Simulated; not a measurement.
**BaHgO2: stationary points along a deformation path**

The calculation used DFT PBEsol, scalar-relativistic, plane waves, PAW. Settings: plane waves to 420 eV, k-mesh 9×9×9 (Γ-centred), Gaussian smearing 0.05 eV. Spin–orbit coupling is left out, which can shift energies with elements as heavy as these. No spin polarisation. Energies are free energies at this smearing, counted from the undisturbed cell; pressure is positive in compression.

Zero of the scan (relaxed at this level; it needn't be the usual structure):

```
Ba Hg O
1.0
     2.04819    1.18252    6.40333
    -2.04819    1.18252    6.40333
     0.00000   -2.36504    6.40333
Ba Hg O
1 1 2
Cartesian
  0.0000 0.0000 9.6050
  0.0000 0.0000 0.0000
  0.0000 0.0000 17.2532
  0.0000 0.0000 1.9568
```

At fixed volume and fractional coordinates, lengths along (0.000, 0.000, 1.000) are scaled against those across it; ρ is that ratio over its starting value. V = 23.264 Å³/atom. Δσ is the stress along the axis less the mean stress across it (compression positive).

| ρ | ΔE (meV/atom) | Δσ (GPa) | space group |
| --- | --- | --- | --- |
| 0.800 | 728.6 | 79.78 | R-3m |
| 0.850 | 350.2 | 50.37 | R-3m |
| 0.920 | 81.2 | 21.45 | R-3m |
| 0.960 | 18.2 | 9.51 | R-3m |
| 1.000 | 0.0 | 0.01 | R-3m |
| 1.050 | 22.6 | -9.22 | R-3m |
| 1.100 | 80.4 | -16.18 | R-3m |
| 1.200 | 258.3 | -25.31 | R-3m |
| 1.300 | 475.4 | -30.23 | R-3m |

**Question.** How does the stress give the slope of the energy, and where is the energy stationary?

**Answer.** Along the path d ln(length) is 2/3 d ln ρ on the axis and −1/3 d ln ρ across it, so dE/d ln ρ = −(2/3) V Δσ: the energy falls with ρ where Δσ is positive. Δσ vanishes or changes sign at ρ = 1.000 (R-3m), a minimum at 0.0 meV/atom. Pairs of stationary points between two samples would go unseen, and could change a minimum read from distant neighbours into a maximum.

**Question.** Integrate that slope from ρ = 1 to 1.200 by the trapezoid rule.

**Answer.** With V/N in Å³ and 1 eV/Å³ = 160.2 GPa the slopes at ρ = 1.000, 1.050, 1.100, 1.200 are -1, 893, 1566, 2450 meV/atom per unit of ln ρ. The steps add 21.8 + 57.2 + 174.7 = 253.7 meV/atom, against 258.3 from the energies; the trapezoid rule misses the curvature of the slope within each step.

Forces appear on the atoms along this scan, and letting them relax would lower the energy and soften the response.

Cost: 9 runs of about 0.83 core-minutes in all, on Intel Xeon 6975P-C (Granite Rapids) (shared hosts).